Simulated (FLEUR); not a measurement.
# PtSe2 (Sudovikovite) (P-3m1) in FLEUR: further runs

The runs below take PtSe2 (Sudovikovite) through band structure, equation of state, with PBE.

Everything below comes from runs of FLEUR MaX-R8.1 (later development tree). Logs are shortened: lines on timing, memory, paths and dates and some standing lists are left out, and cuts for length are marked.

### Step 1. The structure

The structure is trigonal, space group P-3m1 (No. 164). Conventional cell: a = 3.724 Å, b = 3.724 Å, c = 5.062 Å, α = 90.00°, β = 90.00°, γ = 120.00°. Pt (site symmetry -3m) has 6 Se at 2.49 Å as nearest neighbours. Se (site symmetry 3m) has 3 Pt at 2.49 Å as nearest neighbours.

### Step 2. Band structure, PBE

inp.xml

```xml
<?xml version="1.0" encoding="UTF-8" standalone="no"?>
<fleurInput fleurInputVersion="0.39">
   <comment>
      PtSe2                                                                                               
   </comment>
   <calculationSetup>
      <cutoffs Kmax="4.5" Gmax="22.5" GmaxXC="22.5" numbands="0"/>
      <scfLoop itmax="60" minDistance="0.00001" maxIterBroyd="15" imix="Anderson" alpha="0.05" precondParam="0.0" spinf="2.0" sdNocoIR="T"/>
      <coreElectrons ctail="T" frcor="F" kcrel="0" coretail_lmax="0"/>
      <xcFunctional name="pbe" relativisticCorrections="F"/>
      <magnetism jspins="1"/>
      <soc l_soc="F" theta="0.0" phi="0.0" spav="F"/>
      <expertModes spex="0" secvar="F"/>
      <geometryOptimization l_f="F" forcealpha="1.0" forcemix="BFGS" epsdisp="0.00001" epsforce="0.00001"/>
      <ldaU l_linMix="F" mixParam="0.05" spinf="1.0"/>
   </calculationSetup>
   <cell>
      <bzIntegration valenceElectrons="50.0" mode="hist" fermiSmearingEnergy="0.00183747">
         <kPointListSelection listName="default-1"/>
         <!-- k-points included here -->
         <xi:include xmlns:xi="http://www.w3.org/2001/XInclude" href="kpts.xml"> </xi:include>
      </bzIntegration>
      <!-- symmetry operations included here -->
      <xi:include xmlns:xi="http://www.w3.org/2001/XInclude" href="sym.xml"> </xi:include>
      <bulkLattice scale="1.0">
         <bravaisMatrix>
[... 32 lines left out ...]
         </electronConfig>
         <energyParameters s="4" p="4" d="4" f="4"/>
         <lo type="SCLO" l="2" n="3" eDeriv="0"/>
         <lo type="SCLO" l="0" n="4" eDeriv="2"/>
         <lo type="SCLO" l="1" n="4" eDeriv="2"/>
         <lo type="SCLO" l="3" n="4" eDeriv="2"/>
      </species>
   </atomSpecies>
   <atomGroups>
      <atomGroup species="Platinum (Pt)">
         <relPos label="                   1">.0000000000 .0000000000 .0000000000</relPos>
         <force calculate="T" relaxXYZ="TTT"/>
      </atomGroup>
      <atomGroup species="Selenium (Se)">
         <relPos label="                   2">-1.000/3.000 1.000/3.000 -1.000/4.000</relPos>
         <relPos label="                   3">1.000/3.000 -1.000/3.000 1.000/4.000</relPos>
         <force calculate="T" relaxXYZ="TTT"/>
      </atomGroup>
   </atomGroups>
   <output dos="F" band="F" slice="F">
      <checks vchk="F" cdinf="F"/>
      <bandDOS minEnergy="-.5*Htr" maxEnergy="0.5*Htr" sigma="0.015" storeEVData="T"/>
      <vacuumDOS vacdos="F" integ="F" star="F" nstars="0" locx1="0.0" locy1="0.0" locx2="0.0" locy2="0.0" nstm="0" tworkf="0.0"/>
      <unfoldingBand unfoldBand="F" supercellX="1" supercellY="1" supercellZ="1"/>
      <plotting iplot="0" polar="F">
         <plot TwoD="T" vec1="  1.0  0.0  0.0" vec2="  0.0  1.0  0.0" vec3="  0.0  0.0  1.0" zero="  0.0  0.0  0.0" file="plot"/>
      </plotting>
      <chargeDensitySlicing numkpt="0" minEigenval="0.0" maxEigenval="0.0" nnne="0" pallst="F"/>
      <specialOutput eonly="F"/>
      <moessbauerParams electricFieldGradient="T" isomerShift="T" coreHyperfine="T" valenceHyperfine="T"/>
      <magneticCircularDichroism mcd="F" energyLo="-10.0" energyUp="0.0"/>
   </output>
  <!-- We include the file relax.xml here to enable relaxations (see documentation) -->
  <xi:include xmlns:xi="http://www.w3.org/2001/XInclude" href="relax.xml"> <xi:fallback/> </xi:include>
</fleurInput>
```

crystal.txt

```
PtSe2
&input cartesian=F /
3.7240000000  0.0000000000  0.0000000000
-1.8620000000  3.2250786037  0.0000000000
0.0000000000  0.0000000000  5.0620000000
1.8897261246
1.0 1.0 1.0

3
78 0.0000000000  0.0000000000  0.0000000000
34 0.6666666667  0.3333333333  0.7500000000
34 0.3333333333  0.6666666667  0.2500000000

&kpt div1=8 div2=8 div3=5 gamma=T /
```

inp.xml (bands)

```
<?xml version="1.0" encoding="UTF-8" standalone="no"?>
<fleurInput fleurInputVersion="0.39">
   <comment>
      PtSe2                                                                                               
   </comment>
   <calculationSetup>
      <cutoffs Kmax="4.5" Gmax="22.5" GmaxXC="22.5" numbands="0"/>
      <scfLoop itmax="60" minDistance="0.00001" maxIterBroyd="15" imix="Anderson" alpha="0.05" precondParam="0.0" spinf="2.0" sdNocoIR="T"/>
      <coreElectrons ctail="T" frcor="F" kcrel="0" coretail_lmax="0"/>
      <xcFunctional name="pbe" relativisticCorrections="F"/>
      <magnetism jspins="1"/>
      <soc l_soc="F" theta="0.0" phi="0.0" spav="F"/>
      <expertModes spex="0" secvar="F"/>
      <geometryOptimization l_f="F" forcealpha="1.0" forcemix="BFGS" epsdisp="0.00001" epsforce="0.00001"/>
      <ldaU l_linMix="F" mixParam="0.05" spinf="1.0"/>
   </calculationSetup>
   <cell>
      <bzIntegration valenceElectrons="50.0" mode="hist" fermiSmearingEnergy="0.00183747">
         <kPointListSelection listName="path-1"/>
         <!-- k-points included here -->
         <xi:include xmlns:xi="http://www.w3.org/2001/XInclude" href="kpts.xml"> </xi:include>
      </bzIntegration>
      <!-- symmetry operations included here -->
      <xi:include xmlns:xi="http://www.w3.org/2001/XInclude" href="sym.xml"> </xi:include>
      <bulkLattice scale="1.0">
[... 33 lines left out ...]
         </electronConfig>
         <energyParameters s="4" p="4" d="4" f="4"/>
         <lo type="SCLO" l="2" n="3" eDeriv="0"/>
         <lo type="SCLO" l="0" n="4" eDeriv="2"/>
         <lo type="SCLO" l="1" n="4" eDeriv="2"/>
         <lo type="SCLO" l="3" n="4" eDeriv="2"/>
      </species>
   </atomSpecies>
   <atomGroups>
      <atomGroup species="Platinum (Pt)">
         <relPos label="                   1">.0000000000 .0000000000 .0000000000</relPos>
         <force calculate="T" relaxXYZ="TTT"/>
      </atomGroup>
      <atomGroup species="Selenium (Se)">
         <relPos label="                   2">-1.000/3.000 1.000/3.000 -1.000/4.000</relPos>
         <relPos label="                   3">1.000/3.000 -1.000/3.000 1.000/4.000</relPos>
         <force calculate="T" relaxXYZ="TTT"/>
      </atomGroup>
   </atomGroups>
   <output dos="F" band="T" slice="F">
      <checks vchk="F" cdinf="F"/>
      <bandDOS minEnergy="-.5*Htr" maxEnergy="0.5*Htr" sigma="0.015" storeEVData="T"/>
      <vacuumDOS vacdos="F" integ="F" star="F" nstars="0" locx1="0.0" locy1="0.0" locx2="0.0" locy2="0.0" nstm="0" tworkf="0.0"/>
      <unfoldingBand unfoldBand="F" supercellX="1" supercellY="1" supercellZ="1"/>
      <plotting iplot="0" polar="F">
         <plot TwoD="T" vec1="  1.0  0.0  0.0" vec2="  0.0  1.0  0.0" vec3="  0.0  0.0  1.0" zero="  0.0  0.0  0.0" file="plot"/>
      </plotting>
      <chargeDensitySlicing numkpt="0" minEigenval="0.0" maxEigenval="0.0" nnne="0" pallst="F"/>
      <specialOutput eonly="F"/>
      <moessbauerParams electricFieldGradient="T" isomerShift="T" coreHyperfine="T" valenceHyperfine="T"/>
      <magneticCircularDichroism mcd="F" energyLo="-10.0" energyUp="0.0"/>
   </output>
  <!-- We include the file relax.xml here to enable relaxations (see documentation) -->
  <xi:include xmlns:xi="http://www.w3.org/2001/XInclude" href="relax.xml"> <xi:fallback/> </xi:include>
</fleurInput>
```

Potentials or basis: all-electron, FLAPW.

On the command line:

```
> inpgen -f crystal.txt -profile moderate
> # inp.xml edited to the form shown
> fleur_MPI
> fleur_MPI   # second run, on inp.xml (bands)
```

What it wrote:

```text
Welcome to FLEUR        (www.flapw.de)
      MaX-Release 8.1          (www.max-centre.eu)

 ========== k-point set info ==========
 Selected k-point list: default-1
 k-point list type: mesh
 8 x 8 x 5
 Number of k points: 40

 ------------Calculation Setup---------------------------
 Number of MPI-tasks      :            1
 Number of PE/node        :            1
 Number of OMP-threads    :            1
 Most efficient MPI parallelization for:
           1           2           4           5           8          10          20          40
 Additional eigenvalue parallelization possible
 Number of basis functions:          746
 Approximate size of matrices (H+S) per k-point:         0.008 GB
 --------------------------------------------------------
 Iteration:     1   Distance:      14.48880177 me/bohr^3
 Iteration:     2   Distance:      12.26137214 me/bohr^3
 Iteration:     3   Distance:       6.22102342 me/bohr^3
 Iteration:     4   Distance:       3.11378492 me/bohr^3
 Iteration:     5   Distance:       1.59927279 me/bohr^3
 Iteration:     6   Distance:       0.47519755 me/bohr^3
 Iteration:     7   Distance:       0.34502989 me/bohr^3
 Iteration:     8   Distance:       0.08281463 me/bohr^3
 Iteration:     9   Distance:       0.01430446 me/bohr^3
 Iteration:    10   Distance:       0.01193715 me/bohr^3
 Iteration:    11   Distance:       0.00194182 me/bohr^3
 Iteration:    12   Distance:       0.00152620 me/bohr^3
 Iteration:    13   Distance:       0.00082537 me/bohr^3
 Iteration:    14   Distance:       0.00011577 me/bohr^3
 Iteration:    15   Distance:       0.00004943 me/bohr^3
 Iteration:    16   Distance:       0.00004019 me/bohr^3
 Iteration:    17   Distance:       0.00002432 me/bohr^3
 Iteration:    18   Distance:       0.00001191 me/bohr^3
 Iteration:    19   Distance:       0.00000247 me/bohr^3

 ********************************************************************
 Run finished successfully
 Stop message:
   all done
 ********************************************************************
```

Run time: 2.1 min. Hardware: 1 thread of Arm Neoverse V2, shared host; peak memory 0.13 GiB.

Results:

```yaml
Free_energy: -634222.3372 eV
Band_gap_along_the_path: none (metal or under the smearing width)
Valence_electrons_inside_the_program's_atomic_spheres: Pt 16.48; Se 12.85 (radii Pt 2.46, Se 1.9 bohr)
```

Levels at the corners of the path, in eV from the Fermi level:
```csv
point,band 21,band 22,band 23,band 24,band 25,band 26,band 27,band 28,band 29,band 30
Γ,-4.09,-2.64,-1.13,-1.13,0.35,1.41,1.41,3.56,4.17,7.25
M,-3.77,-3.60,-3.57,-3.49,-3.04,0.62,2.31,4.74,5.79,7.07
K,-4.82,-3.85,-2.74,-1.90,-1.90,-0.02,-0.02,4.02,7.57,8.74
Γ,-4.09,-2.64,-1.13,-1.13,0.35,1.41,1.41,3.56,4.17,7.25
A,-4.12,-3.00,-1.77,-1.56,-1.56,2.26,2.26,4.76,6.29,6.73
L,-3.60,-3.59,-3.29,-2.91,-1.44,0.94,1.49,4.52,4.73,7.14
H,-4.58,-4.24,-3.74,-2.58,-2.58,1.96,1.96,6.50,7.25,7.25
A,-4.12,-3.00,-1.77,-1.56,-1.56,2.26,2.26,4.76,6.29,6.73
L,-3.60,-3.59,-3.29,-2.91,-1.44,0.94,1.49,4.52,4.73,7.14
M,-3.77,-3.60,-3.57,-3.49,-3.04,0.62,2.31,4.74,5.79,7.07
K,-4.82,-3.85,-2.74,-1.90,-1.90,-0.02,-0.02,4.02,7.57,8.74
H,-4.58,-4.24,-3.74,-2.58,-2.58,1.96,1.96,6.50,7.25,7.25
```

Core levels (eV from the Fermi level):
```tsv
atom	levels
1 Pt	1s1/2 -78313.6, 2s1/2 -13745.4, 2p1/2 -13172.0, 2p3/2 -11442.8, 3s1/2 -3227.1, 3p1/2 -2970.2, 3p3/2 -2590.0, 4s1/2 -692.1, 3d3/2 -2163.2, 3d5/2 -2081.3, 4p1/2 -583.2, 4p3/2 -492.6, 4d3/2 -314.5, 4d5/2 -297.6, 4f5/2 -70.1, 4f7/2 -66.6
2 Se	1s1/2 -12496.3, 2s1/2 -1601.8, 2p1/2 -1436.4, 2p3/2 -1394.7, 3s1/2 -208.8, 3p1/2 -152.3, 3p3/2 -146.4
3 Se	1s1/2 -12496.3, 2s1/2 -1601.8, 2p1/2 -1436.4, 2p3/2 -1394.7, 3s1/2 -208.8, 3p1/2 -152.3, 3p3/2 -146.4
```

Caveat: spin-orbit coupling is left out, which moves the levels of the heavy elements.

### Step 3. Equation of state, PBE, 19.05 Å³/atom (volume scaled by 0.94)

Changes to inp.xml since step 2:

```diff
@@ -24,3 +24,3 @@
       <xi:include xmlns:xi="http://www.w3.org/2001/XInclude" href="sym.xml"> </xi:include>
-      <bulkLattice scale="1.0">
+      <bulkLattice scale="0.9795861087">
          <bravaisMatrix>
@@ -34,3 +34,3 @@
       <species name="Platinum (Pt)" element="Pt" atomicNumber="78">
-         <mtSphere radius="2.46" gridPoints="813" logIncrement="0.016"/>
+         <mtSphere radius="2.39" gridPoints="813" logIncrement="0.016"/>
          <atomicCutoffs lmax="9" lnonsphr="7"/>
@@ -51,3 +51,3 @@
       <species name="Selenium (Se)" element="Se" atomicNumber="34">
-         <mtSphere radius="1.9" gridPoints="629" logIncrement="0.019"/>
+         <mtSphere radius="1.85" gridPoints="629" logIncrement="0.019"/>
          <atomicCutoffs lmax="7" lnonsphr="5"/>
```

Potentials or basis: all-electron, FLAPW.

On the command line:

```
> inpgen -f crystal.txt -profile moderate
> # inp.xml edited to the form shown
> fleur_MPI
```

Run time: 1.8 min. Hardware: 1 thread of Arm Neoverse V2, shared host; peak memory 0.12 GiB.

The run converged. Its results:

* Free energy: -634221.9797 eV
* Band gap on the k mesh: none (metal or under the smearing width)
* Valence electrons inside the program's atomic spheres: Pt 16.30; Se 12.69 (radii Pt 2.39, Se 1.85 bohr)

Caveat: the plane-wave cutoff is short for the semicore states, which can make moduli rough.

### Step 4. Equation of state, PBE, 19.45 Å³/atom (volume scaled by 0.96)

Changes to inp.xml since step 3:

```diff
@@ -24,3 +24,3 @@
       <xi:include xmlns:xi="http://www.w3.org/2001/XInclude" href="sym.xml"> </xi:include>
-      <bulkLattice scale="0.9795861087">
+      <bulkLattice scale="0.9864848297">
          <bravaisMatrix>
```

On the command line:

```
> inpgen -f crystal.txt -profile moderate
> # inp.xml edited to the form shown
> fleur_MPI
```

Wall time 1.9 min (1 thread of Arm Neoverse V2, shared host); peak memory 0.12 GiB.

It converged, with:

- Free energy: -634222.0980 eV
- Band gap on the k mesh: none (metal or under the smearing width)
- Valence electrons inside the program's atomic spheres: Pt 16.26; Se 12.68 (radii Pt 2.39, Se 1.85 bohr)

Caveat: the plane-wave cutoff is short for the semicore states, which can make moduli rough.

### Step 5. Equation of state, PBE, 20.27 Å³/atom

Changes to inp.xml since step 4:

```diff
@@ -24,3 +24,3 @@
       <xi:include xmlns:xi="http://www.w3.org/2001/XInclude" href="sym.xml"> </xi:include>
-      <bulkLattice scale="0.9864848297">
+      <bulkLattice scale="1.0000000000">
          <bravaisMatrix>
```

On the command line:

```
> inpgen -f crystal.txt -profile moderate
> # inp.xml edited to the form shown
> fleur_MPI
```

Wall time 1.9 min (1 thread of Arm Neoverse V2, shared host); peak memory 0.13 GiB.

The run converged. Its results:

```
Free energy                                           : -634222.2561 eV
Band gap on the k mesh                                : none (metal or under the smearing width)
Valence electrons inside the program's atomic spheres : Pt 16.19; Se 12.66 (radii Pt 2.39, Se 1.85 bohr)
```

Caveat: the plane-wave cutoff is short for the semicore states, which can make moduli rough.

### Step 6. Equation of state, PBE, 21.08 Å³/atom (volume scaled by 1.04)

Changes to inp.xml since step 5:

```diff
@@ -24,3 +24,3 @@
       <xi:include xmlns:xi="http://www.w3.org/2001/XInclude" href="sym.xml"> </xi:include>
-      <bulkLattice scale="1.0000000000">
+      <bulkLattice scale="1.0131594038">
          <bravaisMatrix>
```

Potentials or basis: all-electron, FLAPW.

On the command line:

```
> inpgen -f crystal.txt -profile moderate
> # inp.xml edited to the form shown
> fleur_MPI
```

Run time: 2.1 min. Hardware: 1 thread of Arm Neoverse V2, shared host; peak memory 0.13 GiB.

It converged, with:

| Item | Value |
| --- | --- |
| Free energy | -634222.3257 eV |
| Band gap on the k mesh | none (metal or under the smearing width) |
| Valence electrons inside the program's atomic spheres | Pt 16.13; Se 12.65 (radii Pt 2.39, Se 1.85 bohr) |

Caveat: the plane-wave cutoff is short for the semicore states, which can make moduli rough.

### Step 7. Equation of state, PBE, 21.48 Å³/atom (volume scaled by 1.06)

Changes to inp.xml since step 6:

```diff
@@ -24,3 +24,3 @@
       <xi:include xmlns:xi="http://www.w3.org/2001/XInclude" href="sym.xml"> </xi:include>
-      <bulkLattice scale="1.0131594038">
+      <bulkLattice scale="1.0196128224">
          <bravaisMatrix>
```

On the command line:

```
> inpgen -f crystal.txt -profile moderate
> # inp.xml edited to the form shown
> fleur_MPI
```

Run time: 2.2 min. Hardware: 1 thread of Arm Neoverse V2, shared host; peak memory 0.13 GiB.

It converged, with:

```
Free energy                                           : -634222.3317 eV
Band gap on the k mesh                                : none (metal or under the smearing width)
Valence electrons inside the program's atomic spheres : Pt 16.10; Se 12.64 (radii Pt 2.39, Se 1.85 bohr)
```

Caveat: the plane-wave cutoff is short for the semicore states, which can make moduli rough.

### Step 8. Equation of state, PBE

This step only gathers the single runs of the series.

Results:

* Equilibrium volume: 21.42 Å³/atom (rough: see the caveat)
* Bulk modulus at fixed shape and positions: 118 GPa (rough)

Energy against volume, from the lowest point:
```
volume (Å³/atom)  energy (meV/atom)
          19.049             117.32
          19.455              77.88
          20.265              25.19
          21.076               2.00
          21.481               0.00
```

Caveat: the minimum lies near or beyond the end of the volumes run; the plane-wave cutoff is short for the semicore states, which can make moduli rough; the cell was scaled at fixed shape and fractional positions, which overstates the stiffness of a crystal with free parameters, most of all of layers and chains.
